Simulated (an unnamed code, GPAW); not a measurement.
K$_{3}$P: GLLB-SC, run from Python

These are simulated results from GPAW 26.7.0, not measurements. The cell began as a measured structure and was relaxed with r2SCAN in plane waves (unnamed code). All runs are without spin polarisation.

Space group P6_3/mmc (No. 194), hexagonal; a = 5.675 Å, c = 10.035 Å in the conventional setting, 34.98 Å³ an atom. K has 4 P at 3.32–3.69 Å and 1 K at 3.40 Å; K has 3 P at 3.28 Å; P has 11 K at 3.28–3.69 Å.

GLLB-SC is a model potential. Its fundamental gap is the Kohn-Sham gap plus a derivative discontinuity, which the script evaluates at the band edges among the listed k points. Its total energy isn't variational and serves nothing here.

Input script:

```python
import json
from ase import Atoms
from gpaw import GPAW, PW, FermiDirac

atoms = Atoms(['K', 'K', 'K', 'K', 'K', 'K', 'P', 'P'],
              cell=[[5.6745323, 0.0, 0.0], [-2.83726615, 4.91428913, 0.0], [0.0, 0.0, 10.03520169]],
              scaled_positions=[[0.333333333, 0.666666667, 0.580839588], [0.666666667, 0.333333333, 0.080839588], [0.333333333, 0.666666667, 0.919160412], [0.666666667, 0.333333333, 0.419160412], [0.0, 0.0, 0.25], [0.0, 0.0, 0.75], [0.333333333, 0.666666667, 0.25], [0.666666667, 0.333333333, 0.75]],
              pbc=True)
calc = GPAW(mode=PW(400), xc='GLLBSC', kpts={'size': (6, 6, 2), 'gamma': True},
            occupations=FermiDirac(0.02), maxiter=100, legacy_gpaw=True, txt='gpaw.txt')
atoms.calc = calc
res = {'energy': atoms.get_potential_energy(force_consistent=True)}
res['electrons'] = calc.get_number_of_electrons()
res['k'] = calc.get_ibz_k_points().tolist()
res['levels'] = [calc.get_eigenvalues(kpt=i).tolist() for i in range(len(res['k']))]
points = [[0.0, 0.0, 0.0], [0.5, 0.0, 0.0], [0.333333, 0.333333, 0.0], [0.0, 0.0, 0.5], [0.5, 0.0, 0.5], [0.333333, 0.333333, 0.5], [0.0, 0.5, 0.0]]
bands = calc.fixed_density(kpts=points, symmetry='off', nbands=round(res['electrons']) // 2 + 6, convergence={'bands': -2}, txt='bands.txt')
res['points'] = [bands.get_eigenvalues(kpt=i).tolist() for i in range(len(points))]
homo, lumo = bands.get_homo_lumo()
potential = calc.hamiltonian.xc.response.calculate_discontinuity_potential(homo, lumo)
res['discontinuity'] = bands.hamiltonian.xc.response.calculate_discontinuity(potential)
json.dump(res, open('results.json', 'w'))
print('free energy (eV):', round(res['energy'], 5))
```

Command: `python run.py`.

The log gpaw.txt, trimmed of paths, versions and times, then the last line on the terminal. An iter line gives the energy in eV and the logarithms of the changes of orbitals (plane waves alone) and density (c: converged):

```
___ ___ ___ _ _ _
 |   |   |_  | | | |

 | | | | | . | | | |

 |__ |  _|___|_____|  26.7.0
 |___|_|

Input parameters:
  kpts: {gamma: True,
         size: (6, 6, 2)}
  maxiter: 100
  mode: {ecut: 400.0,
         name: pw}
  occupations: {fixmagmom: False,
                name: fermi-dirac,
                width: 0.02}
  xc: GLLBSC

System changes: positions, numbers, cell, pbc, initial_charges, initial_magmoms

Initialize ...

species:
  K:
    name:    Potassium
    Z:       19.0
    valence: 9
    core:    10
    charge:  0.0  # [|e|]
    compensation charges:
      type: gauss
      rc: 0.35  # [Å]
      lmax: 2
    cutoffs:
      filter: 1.91  # [Å]
      core: 1.27  # [Å]
    projectors
    | kind |    occ | energy [eV] | rcut [Å] |

    |------|--------|-------------|----------|

    |   3s |  2.000 |     -35.517 |    1.122 |

    |   4s |  1.000 |      -3.176 |    1.122 |

    |   3p |  6.000 |     -18.819 |    1.106 |

    |    p |        |       8.392 |    1.106 |

    |    d |        |       0.000 |    0.937 |

    Using partial waves for K as LCAO basis

  P:
    name:    Phosphorus
    Z:       15.0
    valence: 5
    core:    10
    charge:  0.0  # [|e|]
    compensation charges:
      type: gauss
      rc: 0.30  # [Å]
      lmax: 2
    cutoffs:
      filter: 1.69  # [Å]
      core: 1.81  # [Å]
    projectors
    | kind |    occ | energy [eV] | rcut [Å] |

    |------|--------|-------------|----------|

    |   3s |  2.000 |     -16.108 |    0.953 |

    |   3p |  3.000 |      -7.835 |    0.953 |

    |    s |        |      11.103 |    0.953 |

    |    p |        |      19.376 |    0.953 |

    |    d |        |       0.000 |    0.953 |

    Using partial waves for P as LCAO basis

Reference energy: -116731.943828  # eV

Spin-paired calculation

Convergence criteria:
 Maximum [total energy] change in last 3 cyles: 0.0005 eV / valence electron
 Maximum integral of absolute [dens]ity change: 0.0001 electrons / valence electron
 Maximum integral of absolute [eigenst]ate change: 4e-08 eV^2 / valence electron
 Maximum number of scf [iter]ations: 100
 (Square brackets indicate name in SCF output, whereas a 'c' in
 the SCF output indicates the quantity has converged.)

Symmetries present (total): 4

  ( 1  0  0)  ( 1  0  0)  (-1  0  0)  (-1  0  0)
  ( 0  1  0)  (-1 -1  0)  ( 1  1  0)  ( 0 -1  0)
  ( 0  0  1)  ( 0  0 -1)  ( 0  0  1)  ( 0  0 -1)

72 k-points: 6 x 6 x 2 Monkhorst-Pack grid + [1/12,1/12,1/4]
26 k-points in the irreducible part of the Brillouin zone
       k-points in crystal coordinates                weights
   0:     0.00000000    0.00000000    0.00000000          1/72
   1:     0.00000000    0.00000000    0.50000000          1/72
   2:     0.00000000    0.16666667    0.00000000          2/72
   3:     0.00000000    0.16666667    0.50000000          2/72
   4:     0.00000000    0.33333333    0.00000000          2/72
   5:     0.00000000    0.33333333    0.50000000          2/72
   6:     0.00000000    0.50000000    0.00000000          1/72
   7:     0.00000000    0.50000000    0.50000000          1/72
   8:     0.16666667    0.00000000    0.00000000          4/72
   9:     0.16666667    0.00000000    0.50000000          4/72
          ...
  25:     0.50000000    0.50000000    0.50000000          2/72

Wave functions: Plane wave expansion
  Cutoff energy: 400.000 eV
  Number of coefficients (min, max): 5049, 5103
  Pulay-stress correction: 0.000000 eV/Ang^3 (de/decut=0.000000)
  Using FFTW library
  ScaLapack parameters: grid=1x1, blocksize=None
  Wavefunction extrapolation:
    Improved wavefunction reuse through dual PAW basis

Occupation numbers: Fermi-Dirac:
  width: 0.0200  # eV

Eigensolver
   Davidson(niter=2)

Densities:
  Coarse grid: 27*27*48 grid
  Fine grid: 54*54*96 grid
  Total Charge: 0.000000

Density mixing:
  Method: separate
  Backend: msr1
  Linear mixing parameter: 0.05
  old densities: 10
  Width of damping distribution: 1.1
  Damping of long wavelength oscillations: 20

Hamiltonian:
  XC and Coulomb potentials evaluated on a 54*54*96 grid
  Using the GLLBSC Exchange-Correlation functional
  External potential:
    NoExternalPotential

XC parameters: GLLBSC functional being used consists of
  -----------------------------------------------------------------------
  | Weight | Module     | Description                                   |

  -----------------------------------------------------------------------
  |  1.000 | SCREENING  | GGA_X_PBE_SOL with 2 nearest neighbor stencil |

  |  1.000 | RESPONSE   | eps=0.0500 eV                                 |

  |  1.000 | XC         | GGA_C_PBE_SOL with 2 nearest neighbor stencil |

  -----------------------------------------------------------------------

Total number of cores used: 1

Number of atoms: 8
Number of atomic orbitals: 38
Number of bands in calculation: 38
Number of valence electrons: 64
Bands to converge: occupied

... initialized

Initializing position-dependent things.

Density initialized from atomic densities
Creating initial wave functions:
  38 bands from LCAO basis set
Positions:
   0 K     -0.000000    3.276193    5.828842    ( 0.0000,  0.0000,  0.0000)
   1 K      2.837266    1.638096    0.811242    ( 0.0000,  0.0000,  0.0000)
   2 K     -0.000000    3.276193    9.223960    ( 0.0000,  0.0000,  0.0000)
   3 K      2.837266    1.638096    4.206359    ( 0.0000,  0.0000,  0.0000)
   4 K      0.000000    0.000000    2.508800    ( 0.0000,  0.0000,  0.0000)
   5 K      0.000000    0.000000    7.526401    ( 0.0000,  0.0000,  0.0000)
   6 P     -0.000000    3.276193    2.508800    ( 0.0000,  0.0000,  0.0000)
   7 P      2.837266    1.638096    7.526401    ( 0.0000,  0.0000,  0.0000)

Unit cell:
           periodic     x           y           z      points  spacing
  1. axis:    yes    5.674532    0.000000    0.000000    27     0.1820
  2. axis:    yes   -2.837266    4.914289    0.000000    27     0.1820
  3. axis:    yes    0.000000    0.000000   10.035202    48     0.2091

  Lengths:   5.674532   5.674532  10.035202
  Angles:   90.000000  90.000000 120.000000

Effective grid spacing dv^(1/3) = 0.2000

iter:   1   -39.161744
iter:   2   -34.944545   -1.24  -0.98
iter:   3   -22.801037   -0.38  -0.99
iter:   4   -24.187602   -1.63  -0.98
iter:   5   -24.178250   -0.78  -1.05
iter:   6   -21.249148   -1.74  -1.34
iter:   7   -20.744932   -1.83  -1.94
iter:   8   -21.057255   -2.52  -1.86
iter:   9   -21.091119   -3.13  -2.38
iter:  10   -21.011794   -4.23  -2.60
iter:  11   -21.008305   -5.07  -3.25
iter:  12   -21.014099c  -5.95  -3.63
iter:  13   -21.013086c  -6.62  -3.98
iter:  14   -21.014719c  -7.68c -3.94
iter:  15   -21.017185c  -6.83  -4.13c
iter:  16   -21.016455c  -8.20c -4.60c

Converged after 16 iterations.

Energy contributions relative to reference atoms: (reference = -116731.943828)

Kinetic:         -1.147040
Potential:      +15.898241
External:        +0.000000
XC:             -31.360997
Entropy (-ST):   -0.000000
Local:           -4.406658
SIC:             +0.000000
--------------------------
Free energy:    -21.016455
Extrapolated:   -21.016455

GLLBSC response reference energy: 1.57608 eV (from HOMO)

Showing only first 2 kpts
 Kpt  Band  Eigenvalues  Occupancy
  0    30      1.48773    2.00000
  0    31      1.50271    2.00000
  0    32      2.98621    0.00000
  0    33      5.25228    0.00000

  1    30      1.43279    2.00000
  1    31      1.43279    2.00000
  1    32      3.95072    0.00000
  1    33      3.95072    0.00000

Fermi level: 2.58225

Gap: 1.410 eV
Transition (v -> c):
  (s=0, k=6, n=31, [0.00, 0.50, 0.00]) -> (s=0, k=0, n=32, [0.00, 0.00, 0.00])
Direct/indirect transitions are different
Direct gap: 1.484 eV
Transition at: (s=0, k=0, n=31, [0.00, 0.00, 0.00])

free energy (eV): -21.01645
```

The gap in the log is over the mesh alone; results.json adds the listed points. GLLB-SC gives a gap of 2.39 eV (1.410 eV Kohn-Sham over the listed points plus 0.978 eV discontinuity). On the same cell, plane-wave PBE (unnamed code, 6×6×4 k points and the special points) gives a gap of 0.27 eV and r2SCAN a gap of 0.61 eV; on shared hosts these took about 16 and 37 core-seconds on the 8-atom cell. Semilocal gaps usually lie below measured ones.
